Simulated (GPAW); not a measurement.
The system is SiC.

```
Si C
1.0
     3.07569    0.00000    0.00000
    -1.53785    2.66363    0.00000
     0.00000    0.00000   10.07065
Si C
4 4
Cartesian
  0.0000 0.0000 1.8922
  0.0000 0.0000 6.9275
  0.0000 1.7758 4.4094
  1.5378 0.8879 9.4447
  0.0000 0.0000 0.0046
  0.0000 0.0000 5.0400
  0.0000 1.7758 2.5157
  1.5378 0.8879 7.5510
```

The cell is a database's computed one.

| Property | Result |
| --- | --- |
| Program | GPAW 26.7.0 |
| Task | relaxation of cell and atoms |
| Functional | TASK |
| Potentials or basis | GPAW PAW data sets (gpaw-data 1.2.1) |
| Cutoff | 800 eV |
| Basis | pw |
| k mesh | 6 × 6 × 2 |
| Occupations | fermi-dirac, width 0.05 eV |
| Spin | no spin polarisation |

At the start: pressure 9.1 GPa; volume 10.31 Å³/atom.

Where does the relaxation end?

Over 7 steps the energy falls by 12.0 meV/atom and the volume is 10.71 Å³/atom (+3.8 %); space group P6_3mc (No. 186, to 0.05 Å).

Step by step:
```csv
step,energy change (eV),largest force (eV/Å),pressure (GPa),volume (Å³)
1,0.0000,0.0224,9.06,82.50
2,-0.0103,0.0132,8.51,82.68
3,-0.0286,0.0034,7.46,83.04
4,-0.0510,0.0133,5.99,83.54
5,-0.0724,0.0167,4.22,84.17
6,-0.0883,0.0088,2.25,84.90
7,-0.0960,0.0064,0.24,85.67
```

Final structure:
```
CELL_PARAMETERS angstrom
3.11514 0.00000 0.00000
-1.55757 2.69779 0.00000
0.00000 0.00000 10.19436
ATOMIC_POSITIONS crystal
Si 0.00000 0.00000 0.18793
Si 0.00000 0.00000 0.68793
Si 0.33333 0.66667 0.43786
Si 0.66667 0.33333 0.93786
C 0.00000 0.00000 0.00042
C 0.00000 0.00000 0.50042
C 0.33333 0.66667 0.24979
C 0.66667 0.33333 0.74979
```

Caveat: the k mesh is coarse; the real-space grid changes only in steps as the cell moves; the PAW data sets were made with another functional, which shifts forces and pressure a little.

Run time: the TASK cell relaxation behind this (8 atoms in its input) needed 18 min of wall time on one thread of Arm Neoverse V2. The host was shared, so the time is rough.
